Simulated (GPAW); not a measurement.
# TaCuN2 (R-3m) in GPAW: band structure with r2SCAN

Aim: the band structure of TaCuN2 with r2SCAN.

Program: GPAW 26.7.0. These are calculated values, not measurements. Logs are shortened: lines on timing, memory, paths and dates and some standing lists are left out, and cuts for length are marked. The log counts tension as positive stress, the text compression.

## 1. Starting point

The structure is trigonal, space group R-3m (No. 166). Conventional cell: a = 3.136 Å, b = 3.136 Å, c = 17.438 Å, α = 90.00°, β = 90.00°, γ = 120.00°. Around Ta (site symmetry -3m) lie 6 N at 1.99 Å. Around Cu (site symmetry -3m) lie 2 N at 2.08 Å. Around N (site symmetry 3m) lie 3 Ta at 1.99 Å and 1 Cu at 2.08 Å.

## 2. Band structure, r2SCAN

Contents of run.py:

```python
from ase import Atoms
from ase.dft.bandgap import bandgap
from ase.io import write
from ase.units import GPa
from ase.parallel import parprint
from gpaw import GPAW, PW

atoms = Atoms(['Ta', 'Cu', 'N', 'N'],
              cell=[[1.568, 0.9052852221, 5.8126666667],
                    [-1.568, 0.9052852221, 5.8126666667],
                    [0.0, -1.8105704442, 5.8126666667]],
              scaled_positions=[[0.5, 0.5, 0.5],
                                [0.0, 0.0, 0.0],
                                [0.881, 0.881, 0.881],
                                [0.119, 0.119, 0.119]],
              pbc=True)

calc = GPAW(mode=PW(800),
            xc='MGGA_X_R2SCAN+MGGA_C_R2SCAN',
            kpts={'size': (7, 7, 7), 'gamma': True},
            occupations={'name': 'fermi-dirac', 'width': 0.05},
            nbands=33,
            convergence={'density': 1e-05, 'energy': 1e-05},
            maxiter=150,
            txt='gpaw.txt')
atoms.calc = calc
energy = atoms.get_potential_energy()
forces = atoms.get_forces()
stress = atoms.get_stress()
calc.write('gs.gpw')
write('result.traj', atoms)
parprint(f'Energy: {energy:.6f} eV')
parprint('Forces (eV/A):')
parprint(forces.round(4))
parprint('Stress (GPa):', (stress / GPa).round(3))
parprint('Fermi level:', round(calc.get_fermi_level(), 4), 'eV')
parprint(f'Gap: {bandgap(calc)[0]:.4f} eV, direct: {bandgap(calc, direct=True)[0]:.4f} eV')

path = atoms.cell.bandpath('GLB1,BZGX,QFP1Z,LP', npoints=60, eps=1e-4)
bs_calc = calc.fixed_density(kpts=path, symmetry='off', nbands=47,
                             convergence={'bands': 'CBM+6.0', 'eigenstates': 1e-6}, txt='bands.txt')
bs = bs_calc.band_structure()
bs.write('bs.json')
parprint(f'Gap on the path: {bandgap(bs_calc)[0]:.4f} eV')
```

Potentials or basis: GPAW PAW data sets (gpaw-data 1.2.1), pw.

Command:

```
$ OMP_NUM_THREADS=1 mpirun -n 4 gpaw python run.py
```

gpaw.txt:

```text
__  _  _
 | _ |_)|_||  |
 |__||  | ||/\| - 26.7.0

Input parameters:
  mode=PW(ecut=800.0),
  convergence={'density': 1e-05, 'energy': 1e-05},
  kpts=MonkhorstPack(size=(7, 7, 7), gamma=True),
  maxiter=150,
  nbands=33,
  occupations=Occupations(name='fermi-dirac', width=0.05),
  xc=XC(name='MGGA_X_R2SCAN+MGGA_C_R2SCAN')

Diagonalizing LCAO Hamiltonian
Converting LCAO to pw mode

       N

       Ta

       N

       Cu

Atoms  # Å, Bohr magnetons
|   | symbol |         x |         y |         z |    initial magnetic moments |
|---|--------|-----------|-----------|-----------|-----------------------------|
| 0 |     Ta |  0.000000 |  0.000000 |  8.719000 | ( 0.0000,  0.0000,  0.0000) |
| 1 |     Cu |  0.000000 |  0.000000 |  0.000000 | ( 0.0000,  0.0000,  0.0000) |
| 2 |      N | -0.000000 |  0.000000 | 15.362878 | ( 0.0000,  0.0000,  0.0000) |
| 3 |      N |  0.000000 | -0.000000 |  2.075122 | ( 0.0000,  0.0000,  0.0000) |

Unit cell  # Å
| periodic |         x |         y |        z |  lengths |    angles |
|----------|-----------|-----------|----------|----------|-----------|
|      yes |  1.568000 |  0.905285 | 5.812667 | 6.088124 | 29.849544 |
|      yes | -1.568000 |  0.905285 | 5.812667 | 6.088124 | 29.849544 |
|      yes |  0.000000 | -1.810570 | 5.812667 | 6.088124 | 29.849544 |

Number of symmetries: 12
Symmetry operations  # r_c * U_cc + t_c -> r_c
|    | kind |            matrix            |
|----|------|------------------------------|
|  0 |  E   |  1, 0, 0,  0, 1, 0,  0, 0, 1 |
|  1 |  σ   |  1, 0, 0,  0, 0, 1,  0, 1, 0 |
|  2 |  σ   |  0, 1, 0,  1, 0, 0,  0, 0, 1 |
|  3 |  C3  |  0, 1, 0,  0, 0, 1,  1, 0, 0 |
|  4 |  C3  |  0, 0, 1,  1, 0, 0,  0, 1, 0 |
|  5 |  σ   |  0, 0, 1,  0, 1, 0,  1, 0, 0 |
|  6 |  C2  |  0, 0,-1,  0,-1, 0, -1, 0, 0 |
|  7 |  S6  |  0, 0,-1, -1, 0, 0,  0,-1, 0 |
|  8 |  S6  |  0,-1, 0,  0, 0,-1, -1, 0, 0 |
|  9 |  C2  |  0,-1, 0, -1, 0, 0,  0, 0,-1 |
| 10 |  C2  | -1, 0, 0,  0, 0,-1,  0,-1, 0 |
| 11 |  i   | -1, 0, 0,  0,-1, 0,  0, 0,-1 |

BZ-sampling:
  Number of BZ points: 343
  Number of IBZ points: 44

  Monkhorst-Pack size: [7, 7, 7]
  Monkhorst-Pack shift: [0, 0, 0]

K-points  # in reciprocal-cell coordinates
|     |                                coordinates |     weight |
|-----|--------------------------------------------|------------|
|   0 | (  0.00000000,   0.00000000,   0.00000000) | 0.00291545 |
|   1 | (  0.14285714,   0.00000000,  -0.14285714) | 0.01749271 |
|   2 | (  0.14285714,   0.00000000,   0.00000000) | 0.01749271 |
|   3 | (  0.14285714,   0.14285714,  -0.14285714) | 0.01749271 |
|   4 | (  0.14285714,   0.14285714,   0.00000000) | 0.01749271 |
|   5 | (  0.14285714,   0.14285714,   0.14285714) | 0.00583090 |
|   6 | (  0.28571429,  -0.14285714,  -0.14285714) | 0.01749271 |
|   7 | (  0.28571429,   0.00000000,  -0.28571429) | 0.01749271 |
|   8 | (  0.28571429,   0.00000000,  -0.14285714) | 0.03498542 |
|   9 | (  0.28571429,   0.00000000,   0.00000000) | 0.01749271 |
| ... |                                            |            |
|  43 | (  0.42857143,   0.42857143,   0.42857143) | 0.00583090 |

Plane wave coefficients: 2565
Cutoff: 800.0 eV

Spin-components: 1 (collinear spins)
Bands:           33
Projectors:      22
Spin-degeneracy: 2
Datatype:        complex128

Parallelization:
  kpt:    4
  domain: 1
  band:   1

Density:
  Valence electrons: 34.0
  Components: 1
  Grid points: [40 40 40]
  Charge: 0.0  # |e|

Potential:
  Grid points: [40 40 40]

species:
  Ta:
    name:    Tantalum
    Z:       73.0
    valence: 13
    core:    60
    charge:  0.0  # [|e|]
    compensation charges:
      type: gauss
      rc: 0.42  # [Å]
      lmax: 2
    cutoffs:
      filter: 2.36  # [Å]
      core: 3.45  # [Å]
    projectors
    | kind |    occ | energy [eV] | rcut [Å] |
    |------|--------|-------------|----------|
    |   5s |  2.000 |     -72.790 |    1.365 |
    |   6s |  2.000 |      -5.429 |    1.365 |
    |   5p |  6.000 |     -39.427 |    1.349 |
    |   6p |  0.000 |      -1.396 |    1.349 |
    |   5d |  3.000 |      -3.603 |    1.307 |
    |    d |        |      23.609 |    1.307 |

    Using partial waves for Ta as LCAO basis

  Cu:
    name:    Copper
    Z:       29.0
    valence: 11
    core:    18
    charge:  0.0  # [|e|]
    compensation charges:
      type: gauss
      rc: 0.33  # [Å]
      lmax: 2
    cutoffs:
      filter: 2.06  # [Å]
      core: 2.43  # [Å]
    projectors
    | kind |    occ | energy [eV] | rcut [Å] |
    |------|--------|-------------|----------|
    |   4s |  1.000 |      -4.609 |    1.164 |
    |   4p |  0.000 |      -0.698 |    1.164 |
    |   3d | 10.000 |      -5.039 |    1.058 |
    |    s |        |      22.603 |    1.164 |
    |    p |        |      26.513 |    1.164 |
    |    d |        |      22.172 |    1.058 |

    Using partial waves for Cu as LCAO basis

  N:
    name:    Nitrogen
    Z:       7.0
    valence: 5
    core:    2
    charge:  0.0  # [|e|]
    compensation charges:
      type: gauss
      rc: 0.18  # [Å]
      lmax: 2
    cutoffs:
      filter: 1.11  # [Å]
      core: 0.96  # [Å]
    projectors
    | kind |    occ | energy [eV] | rcut [Å] |
    |------|--------|-------------|----------|
    |   2s |  2.000 |     -18.583 |    0.603 |
    |   2p |  3.000 |      -7.089 |    0.529 |
    |    s |        |       8.629 |    0.603 |
    |    p |        |      20.123 |    0.529 |
    |    d |        |       0.000 |    0.577 |

    Using partial waves for N as LCAO basis

Reference energy: -472157.336250  # eV

eigensolver:
  PPCG
  Converge bands: occupied
  niter=2

density mixing:
  MSR1-Mixer
  Pratt-step length: 0.05
  Maximum mixing coefficient: 0.75
  Old densities: 10
  SVD Regularization: 0.005
  Good broyden scale: 1.0
  Trust region scale: 1.0
  Backstep threshold: 4.0
  History deletion threshold: 6.0
  Fourier metric: weight=20.0, sigma=0.015

occupation numbers:
  Fermi-Dirac:
    width: 0.0500  # eV

poisson solver:
  ecut: 6400.0  # eV

xc functional:
  name: MGGA_X_R2SCAN+MGGA_C_R2SCAN with 2 nearest neighbor stencil

convergence criteria:
- Maximum integral of absolute [dens]ity change: 1e-05 electrons / valence electron
- Maximum [total energy] change in last 3 cyles: 1e-05 eV / valence electron
- Maximum integral of absolute [eigenst]ate change: 4e-08 eV^2 / valence electron
maximum number of iterations: 150

SCF iterations
|iter     | |      energy | eigst |  dens |
|---------|-|-------------|-------|-------|
|iter:   1| |  -65.659157 | +0.30 |       |
|iter:   2| |  -56.079191 | -1.06 | -0.78 |
|iter:   3| |  -53.926490 | -1.62 | -0.88 |
|iter:   4| |  -52.520651 | -1.42 | -1.03 |
|iter:   5| |  -52.588647 | -2.22 | -1.41 |
|iter:   6| |  -52.678754 | -2.66 | -1.56 |
|iter:   7| |  -52.687078 | -3.09 | -1.96 |
|iter:   8| |  -52.687184 | -4.56 | -2.85 |
|iter:   9| |  -52.687247c| -5.66 | -3.24 |
|iter:  10| |  -52.687254c| -6.66 | -3.70 |
|iter:  11| |  -52.687256c| -7.13 | -4.09 |
|iter:  12| |  -52.687256c| -7.78c| -4.69 |
|iter:  13| |  -52.687256c| -8.34c| -4.80 |
|iter:  14| |  -52.687256c| -8.65c| -5.36c|

Converged in 14 steps
Energy contributions relative to reference atoms: (reference = -472157.336250)

Energy contributions:
  Kinetic:          62.540202
  Coulomb:         -61.665962
  Zero:              0.246747
  External:          0.000000
  Xc:              -53.808242
  Entropy:          -0.000000
  Spinorbit:         0.000000
  ----------------------------
  Free energy:     -52.687256
  Extrapolated:    -52.687256

dipole moment: (-0.000000, -0.000000, -37.117947)  # |e|*Ang

Fermi level: 8.428
Eigenvalues  # (at kpt = [0.000, 0.000, 0.000])
| band index |      eig [eV] | occ [0-2] |
|------------|---------------|-----------|
|          0 |       -62.196 |     2.000 |
|        ... |               |           |
|          9 |         4.705 |     2.000 |
|         10 |         5.344 |     2.000 |
|         11 |         5.883 |     2.000 |
|         12 |         5.884 |     2.000 |
|         13 |         6.124 |     2.000 |
|         14 |         6.124 |     2.000 |
[... 8 lines left out ...]
|         23 |        19.160 |     0.000 |
|         24 |        19.161 |     0.000 |
|        ... |               |           |
|         32 |        26.965 |     0.000 |

Gap: 1.415 eV
Transition (v -> c):
  (s=0, k=43, n=16, [0.43, 0.43, 0.43]) -> (s=0, k=38, n=17, [0.43, 0.43, -0.29])
Direct/indirect transitions are different
Direct gap: 1.760 eV
Transition at: (s=0, k=24, n=16, [0.43, 0.00, -0.14])

Forces  # eV/Ang
|       x |        y |        z |
|---------|----------|----------|
| 0.00000 |  0.00000 |  0.00000 |  # Ta   0
| 0.00000 |  0.00000 | -0.00000 |  # Cu   1
| 0.00000 | -0.00000 |  6.68617 |  # N    2
| 0.00000 |  0.00000 | -6.68617 |  # N    3

Stress tensor  # eV/Ang^3
|         x |         y |         z |
|-----------|-----------|-----------|
| -0.174151 |  0.000000 | -0.000000 |
|  0.000000 | -0.174151 | -0.000000 |
|  0.000000 | -0.000000 | -0.041767 |

# Writing to gs.gpw (mode='')
```

Wall time 4.4 min (4 MPI ranks of Arm Neoverse V2, shared host); peak memory 0.53 GiB.

What came out:

```
Free energy             : -52.6873 eV
Pressure                : 20.8 GPa
Largest force           : 6.686 eV/Å
Band gap on the k mesh  : 1.42 eV, indirect (least direct gap 1.76 eV)
Band gap along the path : 1.28 eV, indirect (least direct gap 1.68 eV)
```

Forces in eV/Å, atoms in the order of the input:
```
Ta   0.000  0.000  0.000
Cu   0.000  0.000  0.000
N    0.000  0.000  6.686
N    0.000  0.000 -6.686
```

Levels at the corners of the path, in eV from the valence-band top:
| point | band 13 | band 14 | band 15 | band 16 | band 17 | band 18 | band 19 | band 20 | band 21 | band 22 |
| --- | --- | --- | --- | --- | --- | --- | --- | --- | --- | --- |
| Γ | -1.88 | -1.64 | -1.64 | -0.49 | -0.49 | 1.77 | 1.99 | 2.01 | 5.03 | 8.60 |
| L | -2.40 | -1.38 | -1.09 | -1.08 | -0.27 | 1.44 | 3.68 | 3.90 | 4.42 | 5.68 |
| B1 | -1.92 | -1.76 | -1.66 | -0.81 | -0.57 | 1.46 | 4.21 | 4.59 | 4.63 | 5.71 |
| B | -1.92 | -1.76 | -1.66 | -0.81 | -0.57 | 1.46 | 4.21 | 4.59 | 4.63 | 5.71 |
| Z | -2.05 | -1.87 | -1.87 | 0.00 | 0.00 | 1.96 | 1.97 | 3.08 | 4.67 | 8.22 |
| Γ | -1.88 | -1.64 | -1.64 | -0.49 | -0.49 | 1.77 | 1.99 | 2.01 | 5.03 | 8.60 |
| X | -1.91 | -1.76 | -1.72 | -0.77 | -0.58 | 1.41 | 4.40 | 4.52 | 4.77 | 5.53 |
| Q | -1.91 | -1.76 | -1.72 | -0.77 | -0.58 | 1.41 | 4.40 | 4.52 | 4.78 | 5.53 |
| F | -1.83 | -1.77 | -1.59 | -1.38 | -0.77 | 2.55 | 3.04 | 3.36 | 3.93 | 6.24 |
| P1 | -2.37 | -1.39 | -1.36 | -1.27 | -0.65 | 1.95 | 3.26 | 3.74 | 3.93 | 6.29 |
| Z | -2.05 | -1.87 | -1.87 | 0.00 | 0.00 | 1.96 | 1.97 | 3.08 | 4.67 | 8.22 |
| L | -2.40 | -1.38 | -1.09 | -1.08 | -0.27 | 1.44 | 3.68 | 3.90 | 4.42 | 5.68 |
| P | -2.37 | -1.39 | -1.36 | -1.27 | -0.65 | 1.95 | 3.26 | 3.74 | 3.92 | 6.29 |

Caveat: with these Cu and Au data sets, volumes or pressures lay over 1.5 % or 2 GPa off other programs in two to four cells of ten; the PAW data sets were made with another functional, which shifts forces and pressure a little; spin-orbit coupling is left out, which moves the levels of the heavy elements; the mesh misses the band edges, which the band path finds closer together; the program warned that so skewed a cell can give wrong results.
